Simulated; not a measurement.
**How settings move the G0W0 gap of HBr (Cmc2_1)**

A 4-atom cell of HBr started from a crystallographic database with hydrogen sites as listed, relaxed with r2SCAN+rVV10; one-shot G0W0 without spin-orbit coupling. Calculated for a static, non-magnetic cell.

```
CELL_PARAMETERS angstrom
3.05628 -2.61301 0.00000
3.05628 2.61301 0.00000
0.00000 0.00000 5.38278
ATOMIC_POSITIONS crystal
H 0.94010 0.05990 0.18434
H 0.05990 0.94010 0.68434
Br 0.74271 0.25729 0.99466
Br 0.25729 0.74271 0.49466
```

Gaps are read over the mesh points alone. G0W0 values are finite-basis, finite-mesh values.
```json
{"start": "r2SCAN", "potentials": "PAW", "frequency model": "contour deformation", "mesh": "4×4×2", "empty bands": "139", "screening cutoff (eV)": "80", "Kohn-Sham gap (eV)": "5.24", "G0W0 gap (eV)": "7.37", "rough cost": "70 core-seconds"}
{"start": "r2SCAN", "potentials": "PAW", "frequency model": "contour deformation", "mesh": "4×4×2", "empty bands": "323", "screening cutoff (eV)": "140", "Kohn-Sham gap (eV)": "5.24", "G0W0 gap (eV)": "7.54", "rough cost": "5 core-minutes"}
{"start": "r2SCAN", "potentials": "PAW", "frequency model": "contour deformation", "mesh": "4×4×2", "empty bands": "594", "screening cutoff (eV)": "210", "Kohn-Sham gap (eV)": "5.24", "G0W0 gap (eV)": "7.61", "rough cost": "23 core-minutes"}
{"start": "HSE06", "potentials": "PAW", "frequency model": "contour deformation", "mesh": "4×4×2", "empty bands": "323", "screening cutoff (eV)": "140", "Kohn-Sham gap (eV)": "5.93", "G0W0 gap (eV)": "7.80", "rough cost": "10 core-minutes"}
{"start": "LDA", "potentials": "PAW", "frequency model": "contour deformation", "mesh": "4×4×2", "empty bands": "323", "screening cutoff (eV)": "140", "Kohn-Sham gap (eV)": "4.22", "G0W0 gap (eV)": "6.93", "rough cost": "4 core-minutes"}
{"start": "PBE", "potentials": "PAW", "frequency model": "contour deformation", "mesh": "4×4×2", "empty bands": "323", "screening cutoff (eV)": "140", "Kohn-Sham gap (eV)": "4.61", "G0W0 gap (eV)": "7.20", "rough cost": "4 core-minutes"}
{"start": "r2SCAN", "potentials": "PAW", "frequency model": "Godby-Needs pole", "mesh": "4×4×2", "empty bands": "323", "screening cutoff (eV)": "140", "Kohn-Sham gap (eV)": "5.24", "G0W0 gap (eV)": "7.51", "rough cost": "6 core-minutes"}
{"start": "r2SCAN", "potentials": "PAW", "frequency model": "contour deformation", "mesh": "6×6×4", "empty bands": "139", "screening cutoff (eV)": "80", "Kohn-Sham gap (eV)": "5.24", "G0W0 gap (eV)": "7.38", "rough cost": "9 core-minutes"}
{"start": "r2SCAN", "potentials": "norm-conserving", "frequency model": "contour deformation", "mesh": "4×4×2", "empty bands": "323", "screening cutoff (eV)": "140", "Kohn-Sham gap (eV)": "5.23", "G0W0 gap (eV)": "7.48", "rough cost": "12 core-minutes"}
```

G0W0 moves the gap on the mesh from 5.24 eV (r2SCAN) to 7.61 eV (direct at Γ). Renormalisation factors Z lie between 0.81 and 0.85.

Raising bands and cutoff together moves the gap by +0.17 eV (80 to 140 eV), then +0.07 eV (140 to 210 eV); the last step is still large, so the basis limit isn't reached. Starting from HSE06 (5.93 eV against r2SCAN's 5.24 eV) gives 7.80 eV, +0.26 eV from G0W0@r2SCAN at the same screening cutoff. Starting from LDA (4.22 eV against r2SCAN's 5.24 eV) gives 6.93 eV, -0.61 eV from G0W0@r2SCAN at the same screening cutoff. Starting from PBE (4.61 eV against r2SCAN's 5.24 eV) gives 7.20 eV, -0.34 eV from G0W0@r2SCAN at the same screening cutoff. The Godby-Needs plasmon pole differs from contour deformation by -0.03 eV. A 6×6×4 mesh in place of 4×4×2 changes the opening over r2SCAN by +0.01 eV (the gap on the mesh by +0.01 eV). Norm-conserving potentials (wave cutoff 1180 eV against 500 eV) shift the quasiparticle gap by -0.06 eV and the r2SCAN gap by -0.01 eV. r2SCAN runs take a wave cutoff of 500 eV.

Hardware for the timed runs behind this: 2 threads of Arm Neoverse V1. The hosts were shared, and the program was a development build.
